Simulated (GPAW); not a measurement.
The system is ZrSe2.

```
Zr Se
1.0
     3.79800    0.00000    0.00000
    -1.89900    3.28916    0.00000
     0.00000    0.00000    6.19200
Zr Se
1 2
Direct
  0.00000 0.00000 0.00000
  0.66667 0.33333 0.75000
  0.33333 0.66667 0.25000
```

- Program: GPAW 26.7.0
- Task: relaxation of cell and atoms
- Functional: revPBE
- Potentials or basis: the program's PAW data sets (release 1.2.1) made for this functional
- Cutoff: 600 eV
- Basis: pw
- k mesh: 8 × 8 × 5
- Occupations: fermi-dirac, width 0.05 eV
- Spin: no spin polarisation

At the start: pressure 3.2 GPa; volume 25.78 Å³/atom.

**Question.** Where does the relaxation end?

**Answer.** Over 10 steps the energy falls by 42.2 meV/atom and the volume is 33.13 Å³/atom (+28.5 %); space group P-3m1 (No. 164, to 0.05 Å).

The path:
| step | energy change (eV) | largest force (eV/Å) | pressure (GPa) | volume (Å³) |
| --- | --- | --- | --- | --- |
| 1 | 0.0000 | 0.3166 | 3.22 | 77.35 |
| 2 | -0.0133 | 0.1838 | 2.42 | 77.93 |
| 3 | -0.0307 | 0.1617 | 0.34 | 79.63 |
| 4 | -0.0323 | 0.1841 | 0.18 | 79.87 |
| 5 | -0.0472 | 0.2953 | -0.79 | 82.25 |
| 6 | -0.0660 | 0.3102 | -1.26 | 85.33 |
| 7 | -0.0983 | 0.1522 | -1.06 | 91.53 |
| 8 | -0.1115 | 0.1130 | -0.28 | 97.57 |
| 9 | -0.1131 | 0.0933 | -0.30 | 97.43 |
| 10 | -0.1267 | 0.0353 | -0.08 | 99.39 |

Final structure:
```yaml
crystal:
  lattice:
    - [3.82800, 0.00000, 0.00000]
    - [-1.91400, 3.31515, 0.00000]
    - [0.00000, 0.00000, 7.83226]
  atoms:
    - { symbol: Zr, position: [0.00000, 0.00000, 0.00000] }
    - { symbol: Se, position: [0.66667, 0.33333, 0.79781] }
    - { symbol: Se, position: [0.33333, 0.66667, 0.20219] }
```

Caveat: the real-space grid changes only in steps as the cell moves; the volume moved by over 15 % at a fixed basis, so the end points are rough; this functional lacks dispersion, which binds the layers, so the pressure and a relaxed spacing across them are unreliable, and here the layers came unbound; the volume moved by +28 % from the deposited cell, more than functionals usually miss.

Time and hardware: the revPBE cell relaxation behind this (3 atoms in its input) took 9.4 min (wall time) on one thread of Arm Neoverse V1. The host was shared with other jobs, which can slow a run.
